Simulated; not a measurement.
ZnGeAs2:

```
CELL_PARAMETERS angstrom
4.04554 0.00000 0.00000
0.00000 4.04554 0.00000
0.00000 0.00000 5.75165
ATOMIC_POSITIONS crystal
As 0.00000 0.50000 0.24250
As 0.50000 0.00000 0.75750
Ge 0.00000 0.00000 0.50000
Zn 0.50000 0.50000 0.00000
```

Measurements of this composition are mostly on another form, of space group No. 122.

| Property | Result |
| --- | --- |
| Program | unnamed code |
| Task | relaxation of cell and atoms |
| Functional | BLYP |
| Potentials or basis | built-in PAW |
| Cutoff | 420 eV (not typed: the program's choice for these potentials) |
| k mesh | 7 × 7 × 5 |
| Occupations | fermi-dirac, width 0.05 eV |
| Spin | no spin polarisation |

At the start: volume 23.53 Å³/atom.

Question: How do energy, volume and symmetry change on relaxing?

Answer: It ends after 5 steps and the volume is 25.02 Å³/atom (+6.3 %); space group P-4m2 (No. 115, to 0.05 Å).

Step by step:
```csv
step,energy change (eV),largest force (eV/Å),volume (Å³)
1,0.0000,0.0277,94.13
2,-0.0556,0.0748,98.75
3,-0.0583,0.0360,99.95
4,-0.0585,0.0045,100.07
5,-0.0598,0.0041,100.07
```

Final structure:
```
CELL_PARAMETERS angstrom
4.13133 0.00000 0.00000
0.00000 4.13133 0.00000
0.00000 0.00000 5.86332
ATOMIC_POSITIONS crystal
As 0.00000 0.50000 0.24247
As 0.50000 0.00000 0.75753
Ge 0.00000 0.00000 0.50000
Zn 0.50000 0.50000 0.00000
```

Caveat: the plane-wave basis is chosen anew once the cell has moved, so the energies of steps on either side of that aren't comparable; the PAW data sets come from PBE, with cores solved anew for the run's functional, which leaves a small shift of forces and pressure.

Time and hardware: the BLYP cell relaxation behind this (4 atoms in its input) took 32 s on 2 threads of Arm Neoverse V2, with a peak memory of 0.41 GiB. Launch command: `dft run input.yaml --threads 2 --pin off --max-ram 5632MiB --backend cpu --events-out ev --progress --plain --runs-dir out`. The host was shared, and the program was a development build.
